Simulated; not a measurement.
MnN: course of a relaxation

Theory: DFT PBEsol, scalar-relativistic, plane waves, PAW. (420 eV cutoff, 14×14×10 k-mesh, Gaussian smearing of 0.10 eV, no spin polarisation)

What was changed: biaxial strain in the a-b plane, c and atoms relaxed: -1.0 %.

Input:

```yaml
crystal:
  lattice:
    - [2.0801629538, 2.0801629538, 0.0]
    - [-2.0801629538, 2.0801629538, 0.0]
    - [0.0, 0.0, 4.2275634981]
  atoms:
    - { symbol: Mn, position: [0.0, 0.0, 0.0] }
    - { symbol: Mn, position: [0.5, 0.5, 0.5] }
    - { symbol: "N", position: [0.5, 0.0, 0.75] }
    - { symbol: "N", position: [0.0, 0.5, 0.25] }
basis:
  ecutwfc: 420
kpoints:
  mp_grid: { grid: [14, 14, 10] }
hamiltonian:
  xc: pbesol
scf:
  occupations: { method: gaussian, width: 0.1 }
output:
  forces: true
  stress: true
  eigenvalues: true
relax:
  adjacent_minimum: "off"
  f_tol: 0.008
  max_steps: 40
  cell: { stress_tol: 0.05, fix: [a, b, gamma] }
```

F is the free energy. Steps run on the plane waves of an earlier cell, but the last one, and at times one on the way, on a freshly chosen basis, so a repeated geometry can differ a little in energy. The held parts of the cell keep their stress, so P needn't end at zero.

Steps:

| step | F − F(1) (eV) | largest force component (eV/Å) | V (Å³/atom) | P (GPa) |
| --- | --- | --- | --- | --- |
| 1 | 0.0000 | 0.000 | 9.146 | 4.28 |
| 2 | -0.0019 | 0.000 | 9.183 | 2.99 |
| 3 | -0.0024 | 0.000 | 9.228 | 1.45 |
| 4 | -0.0035 | 0.000 | 9.228 | 1.50 |
| 5 | -0.0035 | 0.000 | 9.231 | 1.39 |
| 6 | -0.0035 | 0.000 | 9.231 | 1.39 |

Relaxed structure:

```cif
data_structure
_symmetry_space_group_name_H-M 'P 1'
_symmetry_Int_Tables_number 1
_cell_length_a 2.9418
_cell_length_b 2.9418
_cell_length_c 4.2666
_cell_angle_alpha 90.000
_cell_angle_beta 90.000
_cell_angle_gamma 90.000
_cell_volume 36.92
loop_
_atom_site_label
_atom_site_type_symbol
_atom_site_fract_x
_atom_site_fract_y
_atom_site_fract_z
_atom_site_occupancy
Mn1 Mn 0.00000 0.00000 0.00000 1
Mn2 Mn 0.50000 0.50000 0.50000 1
N1 N 0.50000 0.00000 0.75000 1
N2 N 0.00000 0.50000 0.25000 1
```

The structure is tetragonal, space group I-4m2 (No. 119). The conventional cell has a = 2.942 Å, b = 2.942 Å, c = 4.267 Å, α = 90.00°, β = 90.00°, γ = 90.00°. Mn (site symmetry -4m2) is surrounded by 4 N at 1.82 Å. N (site symmetry -4m2) is surrounded by 4 Mn at 1.82 Å.

The run converged. The run took about 2.4 core-minutes.